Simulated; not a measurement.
Geometry optimisation: input, command and trajectory.

```yaml
crystal:
  lattice:
    - [-2.8781768872, 2.8781768872, 4.2183319934]
    - [2.8781768872, -2.8781768872, 4.2183319934]
    - [2.8781768872, 2.8781768872, -4.2183319934]
  atoms:
    - { symbol: Ba, position: [0.25, 0.75, 0.5] }
    - { symbol: Ba, position: [0.75, 0.25, 0.5] }
    - { symbol: Co, position: [0.0, 0.0, 0.0], spin: 2.77 }
    - { symbol: W, position: [0.5, 0.5, 0.0] }
    - { symbol: O, position: [0.7414815, 0.7414815, 0.482963] }
    - { symbol: O, position: [0.2679435, 0.2679435, 0.0] }
    - { symbol: O, position: [0.7414815, 0.2585185, 0.0] }
    - { symbol: O, position: [0.2585185, 0.7414815, 0.0] }
    - { symbol: O, position: [0.7320565, 0.7320565, 0.0] }
    - { symbol: O, position: [0.2585185, 0.2585185, 0.517037] }
basis:
  ecutwfc: 420
kpoints:
  mp_grid: { grid: [4, 4, 4] }
hamiltonian:
  xc: pbe
scf:
  occupations: { method: gaussian, width: 0.1 }
  lower_state_search: "off"
output:
  forces: true
  stress: true
  eigenvalues: true
  populations: true
magnetization:
  spin_polarized: true
relax:
  adjacent_minimum: "off"
  f_tol: 0.04
  max_steps: 70
  cell: { stress_tol: 0.4 }
```

```bash
dft run input.yaml --threads 1 --pin off --max-ram 2560MiB --backend cpu --events-out ev --progress --plain --runs-dir out
```

Method: DFT PBE, scalar-relativistic, plane waves, PAW.

Of 7 frames 6 are shown, positions in Å and forces in eV/Å; the SCF threshold varies from step to step. Steps run on the plane waves of an earlier cell, with a Pulay correction in the pressure. The basis is chosen afresh for the last frame, the zero of the energies, and at times for earlier ones too; energy and pressure step there, also at an unchanged geometry.

```xyz
10
Lattice="-2.8782 2.8782 4.2183 2.8782 -2.8782 4.2183 2.8782 2.8782 -4.2183" Properties=species:S:1:pos:R:3:forces:R:3 pbc="T T T" step=1 free_energy_over_end_meV_per_atom=6.73 pressure_GPa=-4.53
Ba    2.8782    0.0000    2.1092    0.0000    0.0000    0.0000
Ba    0.0000    2.8782    2.1092    0.0000    0.0000    0.0000
Co    0.0000    0.0000    0.0000    0.0000    0.0000    0.0000
W     0.0000    0.0000    4.2183    0.0000    0.0000    0.0000
O     1.3901    1.3901    4.2183   -0.2060   -0.2060    0.0000
O     0.0000    0.0000    2.2605    0.0000    0.0000    0.2168
O    -1.3901    1.3901    4.2183    0.2060   -0.2060    0.0000
O     1.3901   -1.3901    4.2183   -0.2060    0.2060    0.0000
O     0.0000    0.0000    6.1761    0.0000    0.0000   -0.2168
O     1.4881    1.4881    0.0000    0.2060    0.2060    0.0000
10
Lattice="-2.8464 2.8464 4.1535 2.8464 -2.8464 4.1535 2.8464 2.8464 -4.1535" Properties=species:S:1:pos:R:3:forces:R:3 pbc="T T T" step=2 free_energy_over_end_meV_per_atom=-0.74 pressure_GPa=1.25
Ba    2.8464    0.0000    2.0767    0.0000    0.0000    0.0000
Ba    0.0000    2.8464    2.0767    0.0000    0.0000    0.0000
Co    0.0000    0.0000    0.0000    0.0000    0.0000    0.0000
W     0.0000    0.0000    4.1535    0.0000    0.0000    0.0000
O     1.3732    1.3732    4.1535    0.0920    0.0920    0.0000
O     0.0000    0.0000    2.2167    0.0000    0.0000   -0.2313
O    -1.3732    1.3732    4.1535   -0.0920    0.0920    0.0000
O     1.3732   -1.3732    4.1535    0.0920   -0.0920    0.0000
O     0.0000    0.0000    6.0903    0.0000    0.0000    0.2313
O     1.4732    1.4732    0.0000   -0.0920   -0.0920    0.0000
10
Lattice="-2.8532 2.8532 4.1593 2.8532 -2.8532 4.1593 2.8532 2.8532 -4.1593" Properties=species:S:1:pos:R:3:forces:R:3 pbc="T T T" step=3 free_energy_over_end_meV_per_atom=-0.94 pressure_GPa=0.01
Ba    2.8532    0.0000    2.0797    0.0000    0.0000    0.0000
Ba    0.0000    2.8532    2.0797    0.0000    0.0000    0.0000
Co    0.0000    0.0000    0.0000    0.0000    0.0000    0.0000
W     0.0000    0.0000    4.1593    0.0000    0.0000    0.0000
O     1.3773    1.3773    4.1593   -0.0029   -0.0029    0.0000
O     0.0000    0.0000    2.2164    0.0000    0.0000   -0.0741
O    -1.3773    1.3773    4.1593    0.0029   -0.0029    0.0000
O     1.3773   -1.3773    4.1593   -0.0029    0.0029    0.0000
O     0.0000    0.0000    6.1023    0.0000    0.0000    0.0741
O     1.4759    1.4759    0.0000    0.0029    0.0029    0.0000
10
Lattice="-2.8545 2.8545 4.1538 2.8545 -2.8545 4.1538 2.8545 2.8545 -4.1538" Properties=species:S:1:pos:R:3:forces:R:3 pbc="T T T" step=4 free_energy_over_end_meV_per_atom=-1.03 pressure_GPa=-0.05
Ba    2.8545    0.0000    2.0769    0.0000    0.0000    0.0000
Ba    0.0000    2.8545    2.0769    0.0000    0.0000    0.0000
Co    0.0000    0.0000    0.0000    0.0000    0.0000    0.0000
W     0.0000    0.0000    4.1538    0.0000    0.0000    0.0000
O     1.3778    1.3778    4.1538   -0.0182   -0.0182    0.0000
O     0.0000    0.0000    2.2096    0.0000    0.0000   -0.0350
O    -1.3778    1.3778    4.1538    0.0182   -0.0182    0.0000
O     1.3778   -1.3778    4.1538   -0.0182    0.0182    0.0000
O     0.0000    0.0000    6.0981    0.0000    0.0000    0.0350
O     1.4768    1.4768    0.0000    0.0182    0.0182    0.0000
10
Lattice="-2.8545 2.8545 4.1538 2.8545 -2.8545 4.1538 2.8545 2.8545 -4.1538" Properties=species:S:1:pos:R:3:forces:R:3 pbc="T T T" step=5 free_energy_over_end_meV_per_atom=0.18 pressure_GPa=-0.21
Ba    2.8545    0.0000    2.0769    0.0000    0.0000    0.0000
Ba    0.0000    2.8545    2.0769    0.0000    0.0000    0.0000
Co    0.0000    0.0000    0.0000    0.0000    0.0000    0.0000
W     0.0000    0.0000    4.1538    0.0000    0.0000    0.0000
O     1.3778    1.3778    4.1538   -0.0182   -0.0182    0.0000
O     0.0000    0.0000    2.2096    0.0000    0.0000   -0.0353
O    -1.3778    1.3778    4.1538    0.0182   -0.0182    0.0000
O     1.3778   -1.3778    4.1538   -0.0182    0.0182    0.0000
O     0.0000    0.0000    6.0981    0.0000    0.0000    0.0353
O     1.4768    1.4768    0.0000    0.0182    0.0182    0.0000
10
Lattice="-2.8589 2.8589 4.1315 2.8589 -2.8589 4.1315 2.8589 2.8589 -4.1315" Properties=species:S:1:pos:R:3:forces:R:3 pbc="T T T" step=7 free_energy_over_end_meV_per_atom=0.00 pressure_GPa=-0.07
Ba    2.8589    0.0000    2.0657    0.0000    0.0000    0.0000
Ba    0.0000    2.8589    2.0657    0.0000    0.0000    0.0000
Co    0.0000    0.0000    0.0000    0.0000    0.0000    0.0000
W     0.0000    0.0000    4.1315    0.0000    0.0000    0.0000
O     1.3776    1.3776    4.1315   -0.0199   -0.0199    0.0000
O     0.0000    0.0000    2.1858    0.0000    0.0000    0.0141
O    -1.3776    1.3776    4.1315    0.0199   -0.0199    0.0000
O     1.3776   -1.3776    4.1315   -0.0199    0.0199    0.0000
O     0.0000    0.0000    6.0771    0.0000    0.0000   -0.0141
O     1.4813    1.4813    0.0000    0.0199    0.0199    0.0000
```

Time: 2 min on 1 thread of Arm Neoverse V1 (shared host), peak memory 0.56 GiB.

The k mesh is coarse. Spin-orbit coupling is left out, which matters for the bands of heavy elements. The cell holds one magnetic atom, so it can only be ferromagnetic; an antiferromagnetic order may lie lower.